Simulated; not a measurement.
# CdS (Greenockite) (P6_3mc): a series of runs

One crystal, CdS (Greenockite), is run at these levels: revPBE, BLYP, PBEsol, PBE; tasks: band structure, elastic constants.

All numbers are computed with an electronic-structure code; they aren't measurements. Logs are shortened: lines on timing, memory, paths and dates and some standing lists are left out, and cuts for length are marked.

**The experiment to reproduce.**

“Isotope dependence of band-gap energy”, 2008, arxiv:0807.2152 quotes, for a bulk crystal of CdS: band gap 2.5809 ± 0.0002 eV.

The results are compared with them further down.

### Step 1. The structure

Symmetry: P6_3mc, No. 186, hexagonal system. The conventional cell has a = 4.150 Å, b = 4.150 Å, c = 6.737 Å, α = 90.00°, β = 90.00°, γ = 120.00°. Cd (site symmetry 3m) has 4 S at 2.53 to 2.54 Å as nearest neighbours. S (site symmetry 3m) is surrounded by 4 Cd at 2.53 to 2.54 Å.

### Step 2. Band structure, revPBE

input.yaml reads:

```yaml
crystal:
  lattice:
    - [4.15, 0.0, 0.0]
    - [-2.075, 3.5940054257, 0.0]
    - [0.0, 0.0, 6.737]
  atoms:
    - { symbol: Cd, position: [0.6666666667, 0.3333333333, 0.5] }
    - { symbol: Cd, position: [0.3333333333, 0.6666666667, 0.0] }
    - { symbol: S, position: [0.6666666667, 0.3333333333, 0.875] }
    - { symbol: S, position: [0.3333333333, 0.6666666667, 0.375] }
hamiltonian:
  xc: revpbe
  pseudopotentials: { kind: paw }
kpoints:
  mp_grid: { grid: [7, 7, 4] }
  band_path:
    path:
      - [[0.0, 0.0, 0.0], [0.5, 0.0, 0.0], [0.3333333333, 0.3333333333, 0.0], [0.0, 0.0, 0.0], [0.0, 0.0, 0.5], [0.5, 0.0, 0.5], [0.3333333333, 0.3333333333, 0.5], [0.0, 0.0, 0.5]]
      - [[0.5, 0.0, 0.5], [0.5, 0.0, 0.0]]
      - [[0.3333333333, 0.3333333333, 0.0], [0.3333333333, 0.3333333333, 0.5]]
    npoints: 14
scf:
  occupations: { method: fermi_dirac, width: 0.05 }
  n_extra_bands: 10
output:
  forces: true
  stress: true
  eigenvalues: true
  fatbands: true
```

Potentials or basis: built-in PAW.

The run is started by

```sh
$ dft run input.yaml --threads 2 --pin off --max-ram 5632MiB --backend cpu --events-out ev --progress --plain --runs-dir out
```

The program printed:

```text
Warning: RAYON_NUM_THREADS=2 ignored (pool sized by the plan → 2); use --threads N
scf.n_extra_bands = 10 over 26 filled bands (N_el = 52.0): the run solves 36 bands
Engine: dft, x86_64-unknown-linux-gnu
Pseudopotentials: kind: paw
Pseudopotential: Cd, paw, valence charge 20, recommended cutoff 420 eV (normal), Cd.paw
Pseudopotential: S, paw, valence charge 6, recommended cutoff 420 eV (normal), S.paw
Functional definition: revPBE
  parameter kappa = 1.245
  parameter beta = 0.06672455060314922
  exchange = pbe_x(kappa = kappa, mu = beta*pi^2/3)
  correlation = pbe_c(beta = beta)
Crystal: 4 atoms, lattice volume = 100.483 Å³
Basis set: ecut = 420 eV, 1973 PW (Γ), exchange–correlation on 60×60×96 points (8 copies of the dense FFT grid, shifted against one another)
Bands: 36, of which v1, the nominal top of the filled ones, is band 26 counted from 1 (25 counted from 0)
Symmetry: 12 space group operations
Space group: P63mc (ITA 186), of the structure as read, at distance tolerance 4.6e-5 Å
k-points: 24 of 196 (time reversal used)
Non-local potential: Cd, projectors of the file, l = 0: 3, l = 1: 2, l = 2: 2, l = 3: 1
Non-local potential: S, projectors of the file, l = 0: 2, l = 1: 2, l = 2: 2
PAW form: soft (Blöchl's): semilocal exchange-correlation on the pseudo side does not see the compensation charge
PAW frozen core: Cd, regenerated for the run's functional, and the local potential with it (the file was generated under x = pbe(κ = 0.804, μ = 0.2195149727645171), c = pbe(β = 0.06672455060314922))
PAW frozen core: S, regenerated for the run's functional, and the local potential with it (the file was generated under x = pbe(κ = 0.804, μ = 0.2195149727645171), c = pbe(β = 0.06672455060314922))
PAW one-centre angular grid: Cd, 590 points (default); XC on 64 Gauss nodes
PAW one-centre angular grid: S, 110 points (default); XC on 64 Gauss nodes
Initial density: superposition of atomic densities (neutral atoms: chi_scale 0, normalization atom), corrected by the library's trained network
Initial wavefunctions: pseudopotential atomic-orbital guess
Functional: x = revpbe(κ = 1.245, μ = 0.2195149727645171), c = pbe(β = 0.06672455060314922)
SCF iter   1: F=—  HF=-18332.380516 eV  |F-HF|=—  |Δ(HF+E_count)|=         —  Δρ=2.79e-3  dr2=6.67e-3  ethr=1.77e-3  ⟨swp⟩=6.2  Hψ=3593  notcnv=0  defer=27
preconditioner: auto → Resta (q_TF=auto, 2.445 Å⁻¹)  ε∞=3.8  [insulator: Δε(μ)=1.341 eV  Ē_g=13.220 eV  σ=0.050 eV  W_gap=1.00  n_scr=22 (ndim 8)  ℏωp=22.2 eV  f_vac=0.131  D(μ)=0.00/eV (n_scr^D=0)  ε∞_Penn≈3.8]
SCF iter   2: F=—  HF=-18332.380620 eV  |F-HF|=—  |Δ(HF+E_count)|=   1.04e-4  Δρ=9.29e-4  dr2=8.30e-4  ethr=1.28e-5  ⟨swp⟩=2.1  Hψ=1388  notcnv=0  defer=43
SCF iter   3: F=—  HF=-18332.380757 eV  |F-HF|=—  |Δ(HF+E_count)|=   1.36e-4  Δρ=4.22e-4  dr2=2.16e-4  ethr=1.60e-6  ⟨swp⟩=1.0  Hψ=800  notcnv=0  defer=43
SCF iter   4: F=—  HF=-18332.380866 eV  |F-HF|=—  |Δ(HF+E_count)|=   1.10e-4  Δρ=8.76e-5  dr2=8.27e-6  ethr=4.16e-7  ⟨swp⟩=2.6  Hψ=1219  notcnv=0  defer=43
SCF iter   5: F=—  HF=-18332.380962 eV  |F-HF|=—  |Δ(HF+E_count)|=   9.55e-5  Δρ=2.91e-5  dr2=9.46e-7  ethr=1.59e-8  ⟨swp⟩=2.0  Hψ=1232  notcnv=0  defer=43
SCF iter   6: F=-18332.380964 eV  HF=-18332.380964 eV  |F-HF|=3.33e-7  |Δ(HF+E_count)|=   1.90e-6  Δρ=7.74e-6  dr2=8.17e-8  ethr=1.92e-10  ⟨swp⟩=8.2  Hψ=4167  notcnv=0
SCF 1 converged in 6 iterations: F = -18332.380964 eV  dr2 = 8.17e-8
NSCF: frozen V_eff on 129 k-points
SCF converged after 6 iterations
Free energy (F): -18332.380964 eV
Harris-Foulkes:  -18332.380964 eV  (|F-HF|=3.33e-7)
Internal energy: -18332.380964 eV  (E = F + TS)
E sigma→0 (E₀):  -18332.380964 eV
Entropy (-TS):   -0.000000 eV (-0.000 meV/atom)
Fermi energy:    7.518875 eV
--- Per-component energies (eV) ---
  E_band       = -1015.817269
  E_kinetic    = 1223.704760
  E_local      = -8072.428733  (includes V_loc(G=0)·N_el)
  E_nonlocal   = 122.299973
  E_hartree    = 3709.350324
  E_xc         = -548.623425
  E_vxc        = -618.085721  (∫ρ·V_xc dr)
  E_paw        = -9384.075680  (= ΣΔE_a)
  E_vpaw       = -1089.995009  (= ΣTr[D̂ρ^β])
  E_aug_tail   = 0.000033  (compensation charges beyond the density's cutoff)
  E_ewald      = -5382.392226
  E_core_change = -0.215990  (= ΣΔE_core)
  E_smearing   = -0.000000  (= −TS)
  E_closure    = -0.000000  (closes the sum)
  Σ components = -18332.380964   (vs F -18332.380964, Δ=0.00e0)
--- Forces (eV/Å), atoms counted from 1 ---
  atom   1  Cd    -0.00000000    -0.00000000    -0.06955182
  atom   2  Cd     0.00000000     0.00000000    -0.06955182
  atom   3  S      0.00000000    -0.00000000     0.06952456
  atom   4  S      0.00000000     0.00000000     0.06952456
  max |Σ_I F_I| component: 5.45e-5 eV/Å
--- Stress (GPa, compression-positive) ---
        3.469360      -0.000000       0.000000
        0.000000       3.469360       0.000000
        0.000000      -0.000000       4.109854
  P = ⅓ Tr σ = 3.6829 GPa (36.829 kbar)
--- Band table (eV; the first three rows and the last of 24) ---
  k-point 0: bands = ["-94.4525", "-94.4525", "-55.5273", "-55.5273", "-55.5272", "-55.5272", "-55.5270", "-55.5264", "-5.4537", "-5.0345", "-0.8459", "-0.8245", "-0.8245", "-0.7388", "-0.7388", "-0.4263", "-0.4263", "-0.3381", "-0.3381", "0.0000", "2.5390", "6.0709", "6.0709", "6.7799", "6.8205", "6.8205", "8.1554", "9.7139", "13.3503", "13.3503", "13.6741", "14.4371", "14.4371", "14.6650", "16.7044", "16.7044"]
  k-point 1: bands = ["-94.4525", "-94.4525", "-55.5273", "-55.5273", "-55.5272", "-55.5272", "-55.5269", "-55.5264", "-5.3907", "-5.0933", "-0.8152", "-0.8152", "-0.7987", "-0.7548", "-0.7548", "-0.4105", "-0.4105", "-0.3481", "-0.3481", "-0.2619", "3.1397", "5.8194", "6.1744", "6.1744", "6.7039", "6.7039", "9.0121", "9.7880", "13.2085", "13.4192", "13.4192", "14.0337", "14.1561", "14.1561", "17.1669", "17.1669"]
  k-point 2: bands = ["-94.4525", "-94.4525", "-55.5272", "-55.5272", "-55.5272", "-55.5272", "-55.5267", "-55.5267", "-5.2400", "-5.2400", "-0.7883", "-0.7883", "-0.7883", "-0.7883", "-0.6166", "-0.6166", "-0.3765", "-0.3765", "-0.3765", "-0.3765", "4.4101", "4.4101", "6.4327", "6.4327", "6.4327", "6.4327", "9.7690", "9.7690", "13.1042", "13.1042", "13.6951", "13.6951", "13.6951", "13.6951", "18.2265", "18.2265"]
  k-point 23: bands = ["-94.4525", "-94.4525", "-55.5276", "-55.5276", "-55.5275", "-55.5275", "-55.5266", "-55.5266", "-4.9529", "-4.9529", "-0.6646", "-0.6646", "-0.6305", "-0.6305", "-0.4457", "-0.4457", "-0.3843", "-0.3843", "0.1056", "0.1056", "2.9326", "2.9326", "4.6231", "4.6231", "5.7056", "5.7056", "11.2320", "11.2320", "12.9361", "12.9361", "13.4853", "13.4853", "15.5743", "15.5743", "17.2035", "17.2035"]
```

bands.tsv:

```text
# k_distance	band_0	band_1	band_2	band_3	band_4	band_5	band_6	band_7	band_8	band_9	band_10	band_11	band_12	band_13	band_14	band_15	band_16	band_17	band_18	band_19	band_20	band_21	band_22	band_23	band_24	band_25	band_26	band_27	band_28	band_29	band_30	band_31	band_32	band_33	band_34	band_35
[... 149 lines left out ...]
6.175239	-101.971379	-101.971379	-63.046489	-63.046489	-63.046403	-63.046403	-63.045457	-63.045457	-12.461982	-12.461982	-8.174540	-8.174540	-8.151277	-8.151277	-7.938603	-7.938603	-7.926391	-7.926391	-7.369481	-7.369481	-4.624528	-4.624528	-3.037105	-3.037105	-1.791939	-1.791939	3.770679	3.770679	5.535279	5.535279	5.843178	5.843178	8.682609	8.682609	8.971863	8.971863
```

Wall time 32 s (2 threads of Intel Xeon at 2.50GHz (Skylake/Cascade Lake), shared host); peak memory 0.51 GiB.

What came out:

* Free energy: -18332.3810 eV
* Pressure: 3.7 GPa
* Largest force: 0.070 eV/Å
* Band gap on the k mesh: 1.33 eV, direct
* Band gap along the path: 1.33 eV, direct

Forces on the atoms (eV/Å):
```
Cd   0.000  0.000 -0.070
Cd   0.000  0.000 -0.070
S    0.000  0.000  0.070
S    0.000  0.000  0.070
```

Levels at the corners of the path, in eV from the valence-band top:
```csv
point,band 22,band 23,band 24,band 25,band 26,band 27,band 28,band 29,band 30,band 31
Γ,-0.75,-0.75,-0.04,0.00,0.00,1.33,2.89,6.53,6.53,6.85
M,-3.43,-2.58,-1.83,-1.26,-0.72,3.79,3.99,5.23,6.48,7.05
K,-3.60,-2.99,-1.80,-1.80,-1.57,4.80,5.12,5.12,7.31,7.50
Γ,-0.75,-0.75,-0.04,0.00,0.00,1.33,2.89,6.53,6.53,6.85
A,-2.41,-0.39,-0.39,-0.39,-0.39,2.95,2.95,6.28,6.28,6.87
L,-4.03,-1.30,-1.30,-1.30,-1.30,3.60,3.60,5.47,5.47,8.02
H,-3.93,-2.34,-2.34,-1.09,-1.09,4.47,4.47,6.23,6.23,6.54
A,-2.41,-0.39,-0.39,-0.39,-0.39,2.95,2.95,6.28,6.28,6.87
L,-4.03,-1.30,-1.30,-1.30,-1.30,3.60,3.60,5.47,5.47,8.02
M,-3.43,-2.58,-1.83,-1.26,-0.72,3.79,3.99,5.23,6.48,7.05
K,-3.60,-2.99,-1.80,-1.80,-1.57,4.80,5.12,5.12,7.31,7.50
H,-3.93,-2.34,-2.34,-1.09,-1.09,4.47,4.47,6.23,6.23,6.54
```

Caveat: the PAW data sets come from PBE, with cores solved anew for the run's functional, which leaves a small shift of forces and pressure.

### Step 3. Band structure, BLYP

Changes to input.yaml since step 2:

```diff
@@ -11,3 +11,3 @@
 hamiltonian:
-  xc: revpbe
+  xc: blyp
   pseudopotentials: { kind: paw }
@@ -28,2 +28,2 @@
   eigenvalues: true
-  fatbands: true
+  fatbands: false
```

Potentials or basis: built-in PAW.

The run is started by

```sh
$ dft run input.yaml --threads 2 --pin off --max-ram 5632MiB --backend cpu --events-out ev --progress --plain --runs-dir out
```

The program printed:

```text
Warning: RAYON_NUM_THREADS=2 ignored (pool sized by the plan → 2); use --threads N
scf.n_extra_bands = 10 over 26 filled bands (N_el = 52.0): the run solves 36 bands
Engine: dft, x86_64-unknown-linux-gnu
Pseudopotentials: kind: paw
Pseudopotential: Cd, paw, valence charge 20, recommended cutoff 420 eV (normal), Cd.paw
[... 69 lines left out ...]
  P = ⅓ Tr σ = 5.2587 GPa (52.587 kbar)
--- Band table (eV; the first three rows and the last of 24) ---
  k-point 0: bands = ["-94.2286", "-94.2285", "-55.2887", "-55.2887", "-55.2886", "-55.2885", "-55.2885", "-55.2880", "-5.1983", "-4.7797", "-0.6185", "-0.5968", "-0.5968", "-0.5123", "-0.5123", "-0.2093", "-0.2093", "-0.1218", "-0.1218", "0.2103", "2.7978", "6.3493", "6.3493", "7.0532", "7.0965", "7.0965", "8.2340", "9.8465", "13.5550", "13.5550", "13.8941", "14.6668", "14.6668", "14.8114", "17.0444", "17.0444"]
  k-point 1: bands = ["-94.2286", "-94.2285", "-55.2886", "-55.2886", "-55.2886", "-55.2886", "-55.2885", "-55.2881", "-5.1353", "-4.8384", "-0.5877", "-0.5877", "-0.5721", "-0.5281", "-0.5281", "-0.1937", "-0.1937", "-0.1317", "-0.1317", "-0.0447", "3.3895", "6.0549", "6.4524", "6.4524", "6.9801", "6.9801", "9.1253", "9.9159", "13.4285", "13.6317", "13.6317", "14.2019", "14.3854", "14.3854", "17.4992", "17.4992"]
  k-point 2: bands = ["-94.2285", "-94.2285", "-55.2886", "-55.2886", "-55.2886", "-55.2886", "-55.2883", "-55.2883", "-4.9848", "-4.9848", "-0.5612", "-0.5612", "-0.5612", "-0.5612", "-0.3928", "-0.3928", "-0.1599", "-0.1599", "-0.1599", "-0.1599", "4.6484", "4.6484", "6.7096", "6.7096", "6.7096", "6.7096", "9.8841", "9.8841", "13.3104", "13.3104", "13.9191", "13.9191", "13.9191", "13.9191", "18.4160", "18.4160"]
  k-point 23: bands = ["-94.2285", "-94.2285", "-55.2890", "-55.2890", "-55.2888", "-55.2888", "-55.2882", "-55.2882", "-4.6973", "-4.6973", "-0.4398", "-0.4398", "-0.4073", "-0.4073", "-0.2275", "-0.2275", "-0.1675", "-0.1675", "0.3165", "0.3165", "3.1772", "3.1772", "4.8978", "4.8978", "5.9827", "5.9827", "11.3879", "11.3879", "13.1374", "13.1374", "13.6948", "13.6948", "15.8027", "15.8027", "17.3949", "17.3949"]
```

bands.tsv:

```text
# k_distance	band_0	band_1	band_2	band_3	band_4	band_5	band_6	band_7	band_8	band_9	band_10	band_11	band_12	band_13	band_14	band_15	band_16	band_17	band_18	band_19	band_20	band_21	band_22	band_23	band_24	band_25	band_26	band_27	band_28	band_29	band_30	band_31	band_32	band_33	band_34	band_35
[... 149 lines left out ...]
6.175239	-101.924551	-101.924551	-62.984983	-62.984983	-62.984888	-62.984888	-62.984252	-62.984252	-12.383508	-12.383508	-8.127124	-8.127124	-8.105167	-8.105167	-7.897438	-7.897438	-7.887240	-7.887240	-7.336439	-7.336439	-4.556651	-4.556651	-2.939323	-2.939323	-1.691615	-1.691615	3.751091	3.751091	5.567435	5.567435	5.866725	5.866725	8.769271	8.769271	8.956142	8.956142
```

Wall time 24 s (2 threads of Intel Xeon at 2.50GHz (Skylake/Cascade Lake), shared host); peak memory 0.51 GiB.

What came out:

```
Free energy             : -18356.0808 eV
Pressure                : 5.3 GPa
Largest force           : 0.066 eV/Å
Band gap on the k mesh  : 1.14 eV, direct
Band gap along the path : 1.14 eV, direct
```

Forces on the atoms (eV/Å):
```
Cd   0.000  0.000 -0.066
Cd   0.000  0.000 -0.066
S    0.000  0.000  0.066
S    0.000  0.000  0.066
```

Levels at the corners of the path, in eV from the valence-band top:
| point | band 24 | band 25 | band 26 | band 27 | band 28 | band 29 |
| --- | --- | --- | --- | --- | --- | --- |
| Γ | -0.04 | 0.00 | 0.00 | 1.14 | 2.75 | 6.46 |
| M | -1.82 | -1.26 | -0.72 | 3.65 | 3.89 | 5.17 |
| K | -1.80 | -1.80 | -1.57 | 4.74 | 4.98 | 4.98 |
| Γ | -0.04 | 0.00 | 0.00 | 1.14 | 2.75 | 6.46 |
| A | -0.39 | -0.39 | -0.39 | 2.79 | 2.79 | 6.21 |
| L | -1.30 | -1.30 | -1.30 | 3.47 | 3.47 | 5.41 |
| H | -2.34 | -1.09 | -1.09 | 4.35 | 4.35 | 6.17 |
| A | -0.39 | -0.39 | -0.39 | 2.79 | 2.79 | 6.21 |
| L | -1.30 | -1.30 | -1.30 | 3.47 | 3.47 | 5.41 |
| M | -1.82 | -1.26 | -0.72 | 3.65 | 3.89 | 5.17 |
| K | -1.80 | -1.80 | -1.57 | 4.74 | 4.98 | 4.98 |
| H | -2.34 | -1.09 | -1.09 | 4.35 | 4.35 | 6.17 |

Caveat: the PAW data sets come from PBE, with cores solved anew for the run's functional, which leaves a small shift of forces and pressure.

### Step 4. Elastic constants, PBEsol

input.yaml reads:

```yaml
crystal:
  lattice:
    - [4.15, 0.0, 0.0]
    - [-2.075, 3.5940054257, 0.0]
    - [0.0, 0.0, 6.737]
  atoms:
    - { symbol: Cd, position: [0.6666666667, 0.3333333333, 0.5] }
    - { symbol: Cd, position: [0.3333333333, 0.6666666667, 0.0] }
    - { symbol: S, position: [0.6666666667, 0.3333333333, 0.875] }
    - { symbol: S, position: [0.3333333333, 0.6666666667, 0.375] }
hamiltonian:
  xc: pbesol
  pseudopotentials: { kind: paw }
kpoints:
  mp_grid: { grid: [5, 5, 3] }
scf:
  occupations: { method: fixed }
output:
  forces: true
  stress: true
elastic:
  mode: clamped_ion
  stencil: two_point
```

The run is started by

```sh
$ dft run input.yaml --threads 2 --pin off --max-ram 5632MiB --backend cpu --events-out ev --progress --plain --runs-dir out
```

Run time: 30 s. Hardware: 2 threads of Intel Xeon at 2.50GHz (Skylake/Cascade Lake), shared host; peak memory 0.4 GiB.

It converged, with:

```yaml
Free_energy: -18140.4364 eV
Pressure: -1.0 GPa
Largest_force: 0.062 eV/Å
Band_gap_on_the_k_mesh: 1.05 eV, direct
Voigt_bulk_modulus: 57 GPa
```

Forces in eV/Å, atoms in the order of the input:
```
Cd   0.000  0.000 -0.062
Cd   0.000  0.000 -0.062
S    0.000  0.000  0.062
S    0.000  0.000  0.062
```

Stress tensor (GPa, compression positive):
```
-1.13  0.00  0.00
 0.00 -1.13  0.00
 0.00  0.00 -0.61
```

Levels at points of the mesh, in eV from the valence-band top:
| k point | band 22 | band 23 | band 24 | band 25 | band 26 | band 27 | band 28 | band 29 | band 30 | band 31 |
| --- | --- | --- | --- | --- | --- | --- | --- | --- | --- | --- |
| (0.00, 0.00, 0.00) | -0.77 | -0.77 | -0.05 | 0.00 | 0.00 | 1.05 | 2.66 | 6.35 | 6.35 | 6.68 |

Elastic tensor in Voigt notation (GPa, ions clamped, in the Cartesian axes of the cell as first typed):
```
110  34  23   0   0   0
 34 110  23   0   0   0
 24  24 129   0   0   0
  0   0   0  24   0   0
  0   0   0   0  24   0
  0   0   0   0   0  38
```

Caveat: odd divisions of the mesh miss points on the zone boundary, where band edges often lie, so the gap on the mesh can be too wide; the PAW data sets come from PBE, with cores solved anew for the run's functional, which leaves a small shift of forces and pressure.

(Continued in part 2 of 2.)
